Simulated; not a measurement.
HfO2 with Sn replacing Hf — gradients around a point defect

Defect: Sn replacing Hf, neutral cell, 24 atoms; a supercell of HfO2 (space group P4_2/nmc) built from a Materials Project structure (computed, not necessarily an observed phase), with the ions relaxed around the defect (PBE).

```yaml
crystal:
  lattice:
    - [-3.55802, 3.55802, 5.17186]
    - [3.55802, -3.55802, 5.17186]
    - [3.55802, 3.55802, -5.17186]
  atoms:
    - { symbol: Sn, position: [0.50000, 0.50000, 0.50000] }
    - { symbol: Hf, position: [0.00000, 0.00000, 0.50000] }
    - { symbol: Hf, position: [0.00210, 0.50210, 0.00000] }
    - { symbol: Hf, position: [0.49790, 0.99790, 0.00000] }
    - { symbol: Hf, position: [0.00042, 0.99958, 0.00000] }
    - { symbol: Hf, position: [0.49958, 0.50042, 0.00000] }
    - { symbol: Hf, position: [0.49958, 0.99958, 0.49916] }
    - { symbol: Hf, position: [0.00042, 0.50042, 0.50084] }
    - { symbol: O, position: [0.60250, 0.36394, 0.26145] }
    - { symbol: O, position: [0.10268, 0.86259, 0.25991] }
    - { symbol: O, position: [0.10268, 0.34277, 0.74009] }
    - { symbol: O, position: [0.60250, 0.84105, 0.73855] }
    - { symbol: O, position: [0.37949, 0.64944, 0.23006] }
    - { symbol: O, position: [0.88014, 0.14826, 0.23189] }
    - { symbol: O, position: [0.91938, 0.64944, 0.76994] }
    - { symbol: O, position: [0.41637, 0.14826, 0.76811] }
    - { symbol: O, position: [0.15895, 0.39750, 0.26145] }
    - { symbol: O, position: [0.65723, 0.89732, 0.25991] }
    - { symbol: O, position: [0.63606, 0.39750, 0.73855] }
    - { symbol: O, position: [0.13741, 0.89732, 0.74009] }
    - { symbol: O, position: [0.35056, 0.08062, 0.23006] }
    - { symbol: O, position: [0.85174, 0.58363, 0.23189] }
    - { symbol: O, position: [0.85174, 0.11986, 0.76811] }
    - { symbol: O, position: [0.35056, 0.62051, 0.76994] }
```

Atoms are numbered from 1 in the order listed; like atoms form one site, named after its first atom.

The defect sits at fractional position (0.5000, 0.5000, 0.5000).

Method: Kohn–Sham DFT, PBE, plane waves and PAW, scalar-relativistic, 420 eV cutoff, Γ-centred 4×4×4 k-points, Fermi–Dirac smearing 0.01 eV.

V_zz is the principal component of the electric field gradient with the largest magnitude, η = (V_xx − V_yy)/V_zz and C_Q = eQV_zz/h.

Moments used: Q(17O) = -25.58 mb; Q(177Hf) = 3365 mb. A dash for C_Q marks nuclei without such a moment.

The last gradient column comes from a run on the pure host: its own cell of 6 atoms at the same lattice, PBE, 9×9×7 k-points, ions relaxed with PBE. Small differences can come from the two k-meshes. Its pressure is 9 GPa.

Problem. What gradients do the nuclei at and around the defect feel?

Solution. The run is not spin-polarised.

```json
{"site": "Sn", "atoms alike": "1", "distance (Å)": "0.00", "V_zz (10²¹ V/m²)": "5.72", "η": "0.00", "C_Q (MHz)": "–", "V_zz (η) in the pure host": "Hf 11.95 (0.00)"}
{"site": "O9", "atoms alike": "4", "distance (Å)": "2.00", "V_zz (10²¹ V/m²)": "4.88", "η": "0.08", "C_Q (MHz)": "-3.02", "V_zz (η) in the pure host": "0.78 (0.34)"}
{"site": "O13", "atoms alike": "4", "distance (Å)": "2.47", "V_zz (10²¹ V/m²)": "0.96", "η": "0.10", "C_Q (MHz)": "-0.596", "V_zz (η) in the pure host": "0.78 (0.34)"}
{"site": "Hf3", "atoms alike": "2", "distance (Å)": "3.56", "V_zz (10²¹ V/m²)": "1.80", "η": "0.37", "C_Q (MHz)": "146", "V_zz (η) in the pure host": "11.95 (0.00)"}
{"site": "Hf5", "atoms alike": "4", "distance (Å)": "3.61", "V_zz (10²¹ V/m²)": "-17.52", "η": "0.35", "C_Q (MHz)": "-1425", "V_zz (η) in the pure host": "11.95 (0.00)"}
{"site": "O14", "atoms alike": "4", "distance (Å)": "4.11", "V_zz (10²¹ V/m²)": "0.93", "η": "0.16", "C_Q (MHz)": "-0.575", "V_zz (η) in the pure host": "0.78 (0.34)"}
{"site": "O10", "atoms alike": "4", "distance (Å)": "4.15", "V_zz (10²¹ V/m²)": "-1.53", "η": "0.04", "C_Q (MHz)": "0.947", "V_zz (η) in the pure host": "0.78 (0.34)"}
{"site": "Hf2", "atoms alike": "1", "distance (Å)": "5.03", "V_zz (10²¹ V/m²)": "13.56", "η": "0.00", "C_Q (MHz)": "1103", "V_zz (η) in the pure host": "11.95 (0.00)"}
```

Against the pure host, among the host's own atoms, the gradient tensor moves most on Hf5 at 3.61 Å, by 12.21 along its most changed direction (V_zz from 11.95 to -17.52, now along another axis); on Hf2, the farthest listed (5.03 Å), it moves by 1.61. On O9, Hf5 and O10 the largest value lies along another axis than in the host, so the two V_zz can't be compared directly.

The impurity has 4 O at 2.00 Å; also 4 O at 2.47 Å. Its isomer shift, from the density at the nucleus and a line fitted to measured compounds (rms miss 0.12 mm/s), is 0.21 mm/s against SnO₂, with ΔE_Q = -0.47 mm/s.

The defect repeats with the cell of 24 atoms, so it feels its images. Hf3, Hf5, O14, O10 and Hf2 lie about as near to a second image as to the first, so V_zz and η there (zeros too) aren't those beside a lone defect. The relaxation keeps the site symmetry -4m2 of the start, so the impurity can't leave its site; a start off the site could end lower. Without spin–orbit coupling the gradients at and beside Hf can be off by some per cent, at some sites by more. The cell keeps the host's lattice, and with the defect in it the PBE pressure is 9 GPa.

Timing: of two timed runs behind this (inputs of 6 to 24 atoms), the shorter took 56 s of wall time and the longer 15 min, on one thread of AMD EPYC 7571 or Arm Neoverse N1. Launch command: `dft run input.yaml --threads 1 --pin off --max-ram 3072MiB --backend cpu --events-out ev --progress --plain --runs-dir out`. The machines were shared, and the program was a development build.
